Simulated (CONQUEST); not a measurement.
The system is WC (Qusongite).

```
W C
1.0
     2.83660    0.00000    0.00000
     0.00000    2.90650    0.00000
     0.00000    0.00000    5.03421
W C
2 2
Direct
  0.00000 0.00000 0.00000
  0.00000 0.50000 0.50000
  0.50000 0.00000 0.66667
  0.50000 0.50000 0.16667
```

| Item | Value |
| --- | --- |
| Program | CONQUEST 1.3 |
| Task | single point |
| Functional | PBEsol |
| Potentials or basis | PseudoDojo NC PBEsol, DZP, grid cutoff 120 Ha |
| k mesh | 9 × 9 × 5 |
| Occupations | fermi-dirac, width 0.05 eV |
| Spin | no spin polarisation |

On this cell: pressure 3.6 GPa; largest force 0.005 eV/Å; band gap on the k mesh none (metal or under the smearing width).

The same run follows on a disturbed copy (atoms moved at random, drawn with an rms of 0.05 Å):

```
W C
1.0
     2.83660    0.00000    0.00000
     0.00000    2.90650    0.00000
     0.00000    0.00000    5.03421
W C
2 2
Direct
  0.01947 0.00371 0.99703
  0.01947 0.50371 0.49703
  0.51994 0.48380 0.15896
  0.51994 0.98380 0.65896
```

What changes?

The energy (extrapolated to zero smearing) moves by +16.9 meV/atom; pressure 4.5 GPa; largest force 1.101 eV/Å; band gap on the k mesh none (metal or under the smearing width).

Forces in eV/Å, atoms in the order of the input:
```
W    0.024 -1.006 -0.448
W    0.024 -1.006 -0.448
C   -0.024  1.006  0.448
C   -0.024  1.006  0.448
```

Stress tensor (GPa, compression positive):
```
 4.80 -0.08  0.02
-0.08  5.68  2.87
 0.02  2.87  2.89
```

Caveats: the box holds several primitive cells, so bands are folded and the points are those of the box's own zone; the basis of atomic orbitals isn't converged, which shifts pressures, moduli and gaps.

Run times: of two timed runs behind this (PBEsol single point), the shorter needed 2.2 min of wall time and the longer 2.3 min, on one thread of Intel Xeon Platinum 8488C (Sapphire Rapids). Launch command: `OMP_NUM_THREADS=1 Conquest`. The hosts were shared, so the times are rough.
